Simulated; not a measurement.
The system is LaN.

```
La N
1.0
     4.45848    0.00000    0.00000
     0.00000    4.45848    0.00000
     0.00000    0.00000    3.75611
La N
2 2
Direct
  0.00000 0.50000 0.73851
  0.50000 0.00000 0.26149
  0.00000 0.00000 0.00000
  0.50000 0.50000 0.00000
```

The cell comes from a database or a generator and needn't be the stable form of this composition.

Base run:

- Program: an electronic-structure code
- Functional: PBEsol
- Potentials or basis: built-in PAW
- Cutoff: 420 eV
- Density cutoff: 1680 eV
- k mesh: 6 × 6 × 7
- Occupations: fermi-dirac, width 0.05 eV
- Spin: no spin polarisation

Its results: band gap on the k mesh 1.63 eV, indirect (least direct gap 1.90 eV); pressure -4.1 GPa; largest force 0.145 eV/Å.

Task: The run is repeated on the same cell with these changes: functional from PBEsol to LDA. What comes out?

Result: Band gap on the k mesh 1.63 eV, indirect (least direct gap 1.89 eV); pressure -6.7 GPa; largest force 0.245 eV/Å.

LDA binds more tightly than PBEsol, so the same cell stands under less pressure.

Caveats: spin-orbit coupling is left out, which moves the levels of the heavy elements; the PAW data sets come from PBE, with cores solved anew for the run's functional, which leaves a small shift of forces and pressure.

Not every run made on this cell is shown here.

Wall time of the runs with 4 atoms in the input: PBEsol band structure, 11 s; LDA band structure, 16 s. They ran on one thread of Intel Xeon at 2.3 GHz. The times give a sense of scale, and aren't a controlled comparison. The hosts were shared, so the times are rough. The program was a development build.
